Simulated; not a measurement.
# LiC: energy over two strains, part 4 of 4

Aim: map the energy of LiC (Immm, No. 71; 4 atoms in the cell) over two coordinates, and find its wells, ridges and stiffness.

DFT PBE, scalar-relativistic, plane waves, PAW. Earlier steps stand in the parts before.

## Step 14: Grid point (0.0 %, −8.25 %)

Input file input.yaml:

```yaml
crystal:
  lattice:
    - [-1.6656427148, 2.2159353176, 2.6859406807]
    - [1.6656427148, -2.2159353176, 2.6859406807]
    - [1.6656427148, 2.2159353176, -2.6859406807]
  atoms:
    - { symbol: Li, position: [0.7380576949, 0.2380576949, 0.5] }
    - { symbol: Li, position: [0.2619423051, 0.7619423051, 0.5] }
    - { symbol: C, position: [0.1301893309, 0.0, 0.1301893309] }
    - { symbol: C, position: [0.8698106691, 0.0, 0.8698106691] }
basis:
  ecutwfc: 520.0
kpoints:
  mp_grid: { grid: [8, 8, 8] }
hamiltonian:
  xc: pbe
scf:
  occupations: { method: gaussian, width: 0.05 }
output:
  forces: true
  stress: true
  eigenvalues: true
  write_density: true
  write_potential: true
  elf: true
  volumetric_format: npy
```

Run with:

```console
> dft run input.yaml --threads 1 --pin off --max-ram 2048MiB --backend cpu --events-out ev --progress --plain --runs-dir out
```

Output (excerpt; [...] marks lines left out):

```text
Warning: RAYON_NUM_THREADS=1 ignored (pool sized by the plan → 1); use --threads N
[...]
Pseudopotentials: kind: paw
Pseudopotential: Li, paw, valence charge 3, recommended cutoff 420 eV (normal), Li.paw
Pseudopotential: C, paw, valence charge 4, recommended cutoff 420 eV (normal), C.paw
Functional definition: PBE
[...]
Crystal: 4 atoms, lattice volume = 39.655 Å³
[...]
  atom   3  C      0.00000000    10.05926945     0.00000000
  atom   4  C      0.00000000   -10.05926945     0.00000000
[...]
--- Stress (GPa, compression-positive) ---
        8.745440       0.000000       0.000000
        0.000000      62.636495       0.000000
        0.000000       0.000000       2.977477
  P = ⅓ Tr σ = 24.7865 GPa (247.865 kbar)
--- Band table (eV; the first three rows and the last of 95) ---
  k-point 0: bands = ["-40.7429", "-40.6708", "-10.7842", "-0.0272", "0.3694", "1.1915", "1.6744", "5.5095", "9.9998", "10.8611", "13.1450"]
[...]
```

Run time: 4.6 s. Hardware: 1 thread of Arm Neoverse V1, shared host; peak memory 0.33 GiB.

Axes a, b and c in the maps are those of this run's conventional cell (a, b, c = 3.331, 4.432, 5.372 Å).

Density in a lattice plane of the grid's cell (edges 4.43 and 5.37 Å, at 0.000 of the third edge), which holds Li and C.

Ten even steps from ' ' (0.02 e/Å³) to '@' (9.19 e/Å³):
```
::::::......                  ......::::
..........                      ........
                  ......                
                ..==##==..              
                ::**@@**::              
                  ::==::                
                                        
                                        
                                        
                                        
                                        
                                        
                                        
                  ::==::                
                ::**@@**::              
                ..==##==..              
                  ......                
..........                      ........
::::::......                  ......::::
----::::::..                  ..::::::--
```
Columns run along the first of these edges and rows up along the second, over one cell in 20 and 20 even steps from the bottom left corner. Atoms in the plane (fractional): Li at (0.50, 0.24), Li at (0.50, 0.76), C at (0.13, 0.00), C at (0.87, 0.00).

ELF in the same plane.

Values, 12 rows by 10 columns:
```
0.86 0.52 0.75 0.93 0.39 0.04 0.38 0.93 0.76 0.51
0.70 0.66 0.77 0.49 0.18 0.71 0.17 0.49 0.77 0.66
0.39 0.39 0.33 0.05 0.67 0.95 0.67 0.06 0.33 0.39
0.07 0.06 0.05 0.02 0.10 0.46 0.11 0.02 0.05 0.06
0.01 0.02 0.04 0.04 0.04 0.03 0.04 0.04 0.04 0.02
0.01 0.02 0.04 0.06 0.07 0.07 0.07 0.06 0.04 0.02
0.01 0.02 0.04 0.04 0.04 0.03 0.04 0.04 0.04 0.02
0.07 0.06 0.05 0.02 0.11 0.46 0.10 0.02 0.05 0.06
0.39 0.39 0.33 0.06 0.67 0.95 0.67 0.05 0.33 0.39
0.70 0.66 0.77 0.49 0.17 0.71 0.18 0.49 0.77 0.66
0.86 0.51 0.76 0.93 0.38 0.04 0.39 0.93 0.75 0.52
0.89 0.14 0.56 0.96 0.77 0.13 0.77 0.96 0.56 0.14
```
Columns run along the first of these edges and rows up along the second, over one cell in 10 and 12 even steps from the bottom left corner. Atoms in the plane (fractional): Li at (0.50, 0.24), Li at (0.50, 0.76), C at (0.13, 0.00), C at (0.87, 0.00).

Both are smooth fields of the valence electrons: close to the nuclei they are not physical.

Maxima of ELF outside the ion cores: 0.96 beside C, off the lines to its neighbours, 0.8 Å from C; 0.96 on the C–Li line, 0.9 Å from C; 0.89 on the C–C line, 0.6 Å from C.

Energy on the map's scale: 180 meV/atom.

## Step 15: All points together

45 points were computed, 36 more follow by symmetry. Energies in meV/atom, from the relaxed crystal:

| equal normal strain along x and y (%) ↓, engineering shear strain xy (%) → | −22.0 | −16.5 | −11.0 | −5.5 | 0.0 | 5.5 | 11.0 | 16.5 | 22.0 |
| --- | --- | --- | --- | --- | --- | --- | --- | --- | --- |
| 11.00 | 242 | 226 | 216 | 209 | 207 | 209 | 216 | 226 | 242 |
| 8.25 | 158 | 143 | 132 | 126 | 124 | 126 | 132 | 143 | 158 |
| 5.50 | 93 | 77 | 67 | 61 | 59 | 61 | 67 | 77 | 93 |
| 2.75 | 49 | 34 | 24 | 18 | 16 | 18 | 24 | 34 | 49 |
| 0.00 | 32 | 17 | 8 | 2 | 0 | 2 | 8 | 17 | 32 |
| −2.75 | 47 | 34 | 24 | 19 | 17 | 19 | 24 | 34 | 47 |
| −5.50 | 101 | 89 | 81 | 76 | 75 | 76 | 81 | 89 | 101 |
| −8.25 | 203 | 192 | 185 | 181 | 180 | 181 | 185 | 192 | 203 |
| −11.00 | 360 | 352 | 347 | 344 | 343 | 344 | 347 | 352 | 360 |

The band gap on the k-mesh (eV) at each point:

| equal normal strain along x and y (%) ↓, engineering shear strain xy (%) → | −22.0 | −16.5 | −11.0 | −5.5 | 0.0 | 5.5 | 11.0 | 16.5 | 22.0 |
| --- | --- | --- | --- | --- | --- | --- | --- | --- | --- |
| 11.00 | 2.91 | 2.88 | 2.87 | 2.86 | 2.85 | 2.86 | 2.87 | 2.88 | 2.91 |
| 8.25 | 3.07 | 3.09 | 3.08 | 3.06 | 3.06 | 3.06 | 3.08 | 3.09 | 3.07 |
| 5.50 | 3.21 | 3.23 | 3.25 | 3.26 | 3.26 | 3.26 | 3.25 | 3.23 | 3.21 |
| 2.75 | 3.34 | 3.36 | 3.36 | 3.34 | 3.33 | 3.34 | 3.36 | 3.36 | 3.34 |
| 0.00 | 3.33 | 3.37 | 3.34 | 3.32 | 3.31 | 3.32 | 3.34 | 3.37 | 3.33 |
| −2.75 | 3.30 | 3.33 | 3.32 | 3.29 | 3.29 | 3.29 | 3.32 | 3.33 | 3.30 |
| −5.50 | 3.26 | 3.26 | 3.28 | 3.25 | 3.24 | 3.25 | 3.28 | 3.26 | 3.26 |
| −8.25 | 3.17 | 3.17 | 3.20 | 3.20 | 3.19 | 3.20 | 3.20 | 3.17 | 3.17 |
| −11.00 | 3.04 | 3.06 | 3.09 | 3.12 | 3.11 | 3.12 | 3.09 | 3.06 | 3.04 |

## Step 16: Outcome

The summary covers parts 1 to 4. Changes of volume or cell count from the first structure of part 1.

| quantity | value |
| --- | --- |
| relaxed cell (conventional) | a = 3.631 Å, b = 4.830 Å, c = 5.372 Å, α = 90.00°, β = 90.00°, γ = 90.00° |
| space group (0.01 Å) | Immm (No. 71) |
| volume | 11.78 Å³/atom |
| lowest point | (0.0 %, 0.00 %), 0 meV/atom |
| highest computed point | (−22.0 %, −11.00 %), 360 meV/atom above the lowest |
| band gap on the k-mesh (eV) | 2.85 at (0.0 %, 11.00 %) to 3.37 at (−16.5 %, 0.00 %); 3.31 at the lowest point |
| time for all points | 4.4 min on 1 thread, shared host |

In words: The cell shrank by 1.7 % in volume on relaxing. The start is a reported cell, which holds thermal expansion that this zero-temperature run lacks. The lowest computed point is at (0.0 %, 0.00 %), which is the relaxed crystal itself. The grid shows no other well, apart from its symmetry copies. The highest computed point, (−22.0 %, −11.00 %), lies 360 meV/atom above the lowest. Round the minimum the two coordinates are nearly uncoupled. The curvatures of the interpolated surface at the minimum, over the volume, give stiffnesses of about 17 and 590 GPa for the two patterns (per unit amplitude as drawn, so not the usual moduli), with the ions clamped; on a grid this wide they are rough.

The gaps are Kohn-Sham values of a semilocal functional, not quasiparticle or optical gaps. Such gaps usually fall short of the measured ones.
